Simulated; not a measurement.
# InP: the change of pressure and energy less free atoms with volume scale

All results are calculated. Periodic Kohn-Sham DFT of a crystal at fixed atoms, scaled to volume_scale times the given cell; pressure positive in compression, energy less spherical unpolarised free atoms, largest_vzz the field gradient of largest size among the nuclei.

The cell before it is scaled or strained (space group Fm-3m, No. 225):
```
InP
1.0
      0.0000     2.8550     2.8550
      2.8550     0.0000     2.8550
      2.8550     2.8550     0.0000
In P
1 1
Direct
  0.00000 0.00000 0.00000
  0.50000 0.50000 0.50000
```

Settings of every row: method all-electron LAPW; functional PBE; relativity scalar; k mesh 11x11x11; filling fermi-dirac; smearing width 0.03 eV; basis error target 0.25 meV/atom; nucleus gaussian.

Atom start moment: 0 on all atoms.

```csv
row,volume scale,V (Å³/atom),pressure (GPa),energy less free atoms (eV/atom)
1,0.94,21.875,-2.039,-3.9445
2,0.96,22.34,-3.311,-3.9367
3,0.98,22.806,-4.404,-3.9254
4,0.99,23.038,-4.894,-3.9187
5,1,23.271,-5.363,-3.9112
6,1.01,23.504,-5.803,-3.9031
7,1.02,23.737,-6.214,-3.8944
8,1.04,24.202,?,?
9,1.06,24.667,-7.6,-3.8541
```

Question: what pressure and energy less free atoms should row 8 give?

Worked fit of pressure. Take u = (V_r/V)^(2/3) − 1 with V_r = 23.154 Å³ an atom, which is twice the finite (Eulerian) strain; such expansions in the strain, on which the Birch-Murnaghan equation of state is built, carry the rest volume and the bulk modulus. The shown rows have u = 0.03861, 0.02415, 0.01015, 0.00335, -0.00335, -0.00995, -0.01644, -0.04132. Least squares give pressure = −5.1353 + 70.078 × u + 254.84 × u² GPa; a straight line predicts inner rows, each left out in turn, worse (root mean square 0.12 against 0.011 GPa). The rows lie off it by 0.011, -0.017, -0.006, 0.004, 0.004, 0.004, 0.005, -0.004 (root mean square 0.0082 GPa). The withheld row has u = -0.02908, so the fit gives −5.1353 + 70.078 × (-0.02908) + 254.84 × (-0.02908)² = -6.958 GPa.

The calculation gave -6.955 GPa. The fit lies 0.003 GPa (0.054 % of the column's range) below it; its largest miss of a shown row is 0.017 GPa.

Worked fit of energy less free atoms. Take u = (V_r/V)^(2/3) − 1 with V_r = 23.154 Å³ an atom, which is twice the finite (Eulerian) strain; such expansions in the strain, on which the Birch-Murnaghan equation of state is built, carry the rest volume and the bulk modulus. The shown rows have u = 0.03861, 0.02415, 0.01015, 0.00335, -0.00335, -0.00995, -0.01644, -0.04132. Least squares give energy less free atoms = −3.91505 − 1.108 × u + 8.902 × u² eV/atom; a straight line predicts inner rows, each left out in turn, worse (root mean square 0.0043 against 6.2e-05 eV/atom). The rows lie off it by 0.0001, -0.0001, 0.0000, 0.0000, 0.0000, 0.0000, 0.0000, 0.0000. The withheld row has u = -0.02908, so the fit gives −3.91505 − 1.108 × (-0.02908) + 8.902 × (-0.02908)² = -3.8753 eV/atom.

The calculation gave -3.8752 eV/atom. The fit lies 0.0001 eV/atom (0.11 % of the column's range) below it, one unit of the last digit.

Timing: 9 timed runs behind this (inputs of 2 atoms) needed 17 to 24 s of wall time each (median 18 s), on one thread of AMD EPYC 7R43 (Zen 3). Launch command: `dft run input.yaml --threads 1 --pin off --max-ram 3072MiB --backend cpu --events-out ev --progress --plain --runs-dir out`. The hosts were shared, so the times are rough. The program was a development build.
